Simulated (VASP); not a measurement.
GeI2: equation of state with PBE

Crystal: GeI2.

```
I Ge
1.0
     4.13000    0.00000    0.00000
    -2.06500    3.57668    0.00000
     0.00000    0.00000    6.79000
I Ge
2 1
Direct
  0.66667 0.33333 0.75000
  0.33333 0.66667 0.25000
  0.00000 0.00000 0.00000
```

| Property | Result |
| --- | --- |
| Program | VASP 6.6.1 |
| Task | equation of state |
| Functional | PBE |
| Potentials or basis | VASP PAW PBE potentials, release 64 (I, Ge_d) |
| Cutoff | 520 eV |
| k mesh | 8 × 8 × 4 |
| Occupations | fermi-dirac, width 0.05 eV |
| Spin | no spin polarisation |

```yaml
Equilibrium_volume: "37.59 Å³/atom (rough: see the caveat)"
Bulk_modulus_at_fixed_shape_and_positions: 27 GPa (rough)
```

Energy against volume, from the lowest point:
| volume (Å³/atom) | energy (meV/atom) |
| --- | --- |
| 31.427 | 105.11 |
| 32.096 | 77.84 |
| 32.765 | 54.98 |
| 33.433 | 36.12 |
| 34.102 | 20.89 |
| 34.771 | 8.95 |
| 35.439 | 0.00 |

All runs of the series together: 5.9 min on 1 thread of Intel(R) Xeon(R) Platinum 8559C (Emerald Rapids), with other jobs on the host.

Caveat: the minimum lies near or beyond the end of the volumes run; the cell was scaled at fixed shape and fractional positions, which overstates the stiffness of a crystal with free parameters, most of all of layers and chains; this functional lacks dispersion, which binds the layers, so the pressure and a relaxed spacing across them are unreliable. Spin-orbit coupling is left out, which matters for the levels of I.
